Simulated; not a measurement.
**How far is PAW off for TaS2?**

```yaml
crystal:
  lattice:
    - [3.21458, 0.00000, 0.00000]
    - [-1.60729, 2.78391, 0.00000]
    - [0.00000, 0.00000, 12.09700]
  atoms:
    - { symbol: Ta, position: [0.00000, 0.00000, 0.25000] }
    - { symbol: Ta, position: [0.00000, 0.00000, 0.75000] }
    - { symbol: S, position: [0.33333, 0.66667, 0.12120] }
    - { symbol: S, position: [0.66667, 0.33333, 0.62120] }
    - { symbol: S, position: [0.33333, 0.66667, 0.37880] }
    - { symbol: S, position: [0.66667, 0.33333, 0.87880] }
```

Atom numbers follow the list: Ta1, Ta2, S3, S4, S5, S6.

The cell is COD entry 9007815, as deposited and not checked against the literature; nothing was relaxed. The listed cell was then made from it by scaling, straining or moving an atom.

No spin–orbit coupling, which matters for the heavy atoms here.

Methods: DFT, PBE, PAW with the program's default frozen-core files, scalar-relativistic; DFT, PBE, all-electron PAW with datasets made for the crystal, scalar-relativistic; DFT, PBE, all-electron LAPW, scalar-relativistic.

For PAW: a Γ-centred 7×7×2 k mesh, Fermi–Dirac smearing of 0.01 eV, cutoff 420 eV, no spin polarisation; the mesh is coarse along some axis. The crystal-made all-electron datasets (AE datasets) take a cutoff of 420 eV at this cell. LAPW targets a basis error of 0.5 meV/atom. The runs share mesh, smearing and spin set-up. Plane-wave (PAW) pressures include the program's estimate of the Pulay term.

Stress and pressure are positive in compression.

The change that made this cell: equal xx and yy strain of -3 %.

No spin–orbit coupling: at heavy atoms the gradients can be off by tens of per cent for that reason.

In a metal, gradients converge slowly with the k mesh: the values move by tens of per cent from one mesh to another, at times in sign, so only the comparison on one mesh counts.

```csv
quantity,PAW,AE datasets,LAPW
pressure (GPa),12.73,12.71,12.72
stress xx (GPa),14.26,14.24,14.25
stress zz (GPa),9.68,9.65,9.65
"force on S3, z (eV/Å)",-0.738,-0.735,-0.734
field gradient Vzz at Ta1 (10²¹ V/m²),-17.65,-16.94,–
field gradient Vzz at S3 (10²¹ V/m²),-2.92,-2.92,–
```

PAW's pressure differs from the LAPW value by +0.02 GPa.

Run times: 3 timed runs behind this (inputs of 6 atoms) needed 1.9 to 30 s of wall time each, on 2 threads of Intel Xeon 6975P-C (Granite Rapids). Launch command: `dft run input.yaml --threads 2 --pin off --max-ram 8192MiB --backend cpu --events-out ev --progress --plain --runs-dir out`. The hosts were shared with other jobs. The program was a development build.
